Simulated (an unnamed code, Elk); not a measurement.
## Where the states of GeP lie

```cif
data_structure
_symmetry_space_group_name_H-M 'I4mm'
_symmetry_Int_Tables_number 107
_cell_length_a 3.5440
_cell_length_b 3.5440
_cell_length_c 5.5810
_cell_angle_alpha 90.000
_cell_angle_beta 90.000
_cell_angle_gamma 90.000
_cell_volume 70.10
loop_
_atom_site_label
_atom_site_type_symbol
_atom_site_symmetry_multiplicity
_atom_site_Wyckoff_symbol
_atom_site_fract_x
_atom_site_fract_y
_atom_site_fract_z
_atom_site_occupancy
Ge1 Ge 2 a 0.00000 0.00000 0.00000 1
P1 P 2 a 0.00000 0.00000 0.42700 1
```

The runs use the primitive cell with vectors (-1.772, 1.772, 2.791), (1.772, -1.772, 2.791), (1.772, 1.772, -2.791) Å, to which the k mesh refers.

The cell is COD entry 1528443, as deposited and not checked against the literature; nothing was relaxed.

The calculation used DFT, PBE, all-electron APW+lo, Dirac cores, scalar-relativistic bands (Elk 11.2.3 with local patches).

The runs use a Γ-centred 13×13×13 k mesh, Fermi–Dirac smearing of 0.0272 eV, R·Kmax = 8 on the mean sphere radius, lmax = 10, no spin polarisation; Elk's stock basis has no local orbital for empty d or f shells, so empty levels can lie too high; the unnamed code's LAPW agrees with Elk's plain run of this crystal in finding no gap (where the two part, Elk's levels and gaps are left out).

States per eV and cell, averaged over 0.4 eV, from -5.9 to 3.9 eV, with energies (bin centres) from the Fermi level; empty bins are left out. The partial columns, the largest 3 alone, are parts inside the muffin-tin spheres by angular momentum, or the part between the spheres (interstitial), summed over atoms of an element.

```json
{"E (eV)": "-5.8", "total": "0.53", "interstitial": "0.28", "P p": "0.09", "Ge p": "0.06"}
{"E (eV)": "-5.4", "total": "0.70", "interstitial": "0.39", "P p": "0.13", "Ge p": "0.09"}
{"E (eV)": "-5.0", "total": "0.70", "interstitial": "0.38", "P p": "0.14", "Ge p": "0.10"}
{"E (eV)": "-4.7", "total": "0.75", "interstitial": "0.41", "P p": "0.16", "Ge p": "0.11"}
{"E (eV)": "-4.3", "total": "0.86", "interstitial": "0.46", "P p": "0.19", "Ge p": "0.12"}
{"E (eV)": "-3.9", "total": "0.98", "interstitial": "0.53", "P p": "0.23", "Ge p": "0.14"}
{"E (eV)": "-3.5", "total": "1.06", "interstitial": "0.57", "P p": "0.27", "Ge p": "0.16"}
{"E (eV)": "-3.1", "total": "1.09", "interstitial": "0.57", "P p": "0.29", "Ge p": "0.16"}
{"E (eV)": "-2.7", "total": "1.10", "interstitial": "0.56", "P p": "0.30", "Ge p": "0.16"}
{"E (eV)": "-2.3", "total": "1.07", "interstitial": "0.54", "P p": "0.30", "Ge p": "0.15"}
{"E (eV)": "-2.0", "total": "1.00", "interstitial": "0.49", "P p": "0.29", "Ge p": "0.14"}
{"E (eV)": "-1.6", "total": "1.00", "interstitial": "0.48", "P p": "0.30", "Ge p": "0.13"}
{"E (eV)": "-1.2", "total": "0.96", "interstitial": "0.45", "P p": "0.29", "Ge p": "0.13"}
{"E (eV)": "-0.8", "total": "0.76", "interstitial": "0.36", "P p": "0.20", "Ge p": "0.10"}
{"E (eV)": "-0.4", "total": "0.49", "interstitial": "0.23", "P p": "0.11", "Ge p": "0.07"}
{"E (eV)": "0.0", "total": "0.45", "interstitial": "0.21", "P p": "0.09", "Ge p": "0.07"}
{"E (eV)": "0.4", "total": "0.55", "interstitial": "0.25", "P p": "0.11", "Ge p": "0.08"}
{"E (eV)": "0.7", "total": "0.76", "interstitial": "0.34", "P p": "0.16", "Ge p": "0.10"}
{"E (eV)": "1.1", "total": "0.76", "interstitial": "0.34", "P p": "0.16", "Ge p": "0.10"}
{"E (eV)": "1.5", "total": "0.46", "interstitial": "0.21", "P p": "0.08", "Ge p": "0.07"}
{"E (eV)": "1.9", "total": "0.44", "interstitial": "0.24", "P p": "0.05", "Ge p": "0.08"}
{"E (eV)": "2.3", "total": "0.74", "interstitial": "0.42", "P p": "0.07", "Ge p": "0.14"}
{"E (eV)": "2.7", "total": "1.08", "interstitial": "0.59", "P p": "0.11", "Ge p": "0.21"}
{"E (eV)": "3.1", "total": "1.35", "interstitial": "0.73", "P p": "0.15", "Ge p": "0.26"}
{"E (eV)": "3.4", "total": "1.35", "interstitial": "0.71", "P p": "0.18", "Ge p": "0.26"}
{"E (eV)": "3.8", "total": "1.20", "interstitial": "0.62", "P p": "0.18", "Ge p": "0.21"}
```

Wall-clock with 2 atoms in the input: unnamed code, 73 s, on one thread (processor not recorded). Time covers all that its run computed. The unnamed code was a development build.
